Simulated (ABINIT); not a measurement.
Crystal: Al2Ru.

```
Ru Al
1.0
    -1.56042    1.56042    4.22181
     1.56042   -1.56042    4.22181
     1.56042    1.56042   -4.22181
Ru Al
1 2
Direct
  0.00000 0.00000 0.00000
  0.34080 0.34080 0.00000
  0.65920 0.65920 0.00000
```

The cell comes from a database or a generator and needn't be the stable form of this composition.

```yaml
Program: ABINIT 10.8.3 (patched build)
Task: single point
Functional: PBE
Potentials_or_basis: JTH PAW PBE v2.0
Cutoff: 408 eV
k_mesh: 12 × 12 × 12
Occupations: fermi-dirac, width 0.05 eV
Spin: no spin polarisation
```

On this cell: pressure 4.1 GPa; largest force 0.067 eV/Å; band gap on the k mesh none (metal or under the smearing width).

The same run follows on a disturbed copy (atoms moved at random, drawn with an rms of 0.05 Å):

```
Ru Al
1.0
    -1.56042    1.56042    4.22181
     1.56042   -1.56042    4.22181
     1.56042    1.56042   -4.22181
Ru Al
1 2
Direct
  0.01481 0.00199 0.00329
  0.33971 0.33851 0.99676
  0.65565 0.64251 0.98224
```

**Question.** What changes?

**Answer.** The energy (extrapolated to zero smearing) moves by +9.4 meV/atom; pressure 4.6 GPa; largest force 0.634 eV/Å; band gap on the k mesh none (metal or under the smearing width).

Forces in eV/Å, atoms in the order of the input:
```
Ru  -0.152 -0.286 -0.545
Al  -0.160  0.096  0.101
Al   0.313  0.190  0.444
```

Stress tensor (GPa, compression positive):
```
4.65 0.08 0.12
0.08 4.67 0.21
0.12 0.21 4.36
```

Time and hardware: of two timed runs behind this (PBE single point; inputs of 3 atoms), the shorter needed 84 s of wall time and the longer 7.2 min, on one thread of Arm Neoverse V2. Launch command: `abinit run.abi > log 2>&1`. The hosts were shared, so the times are rough.
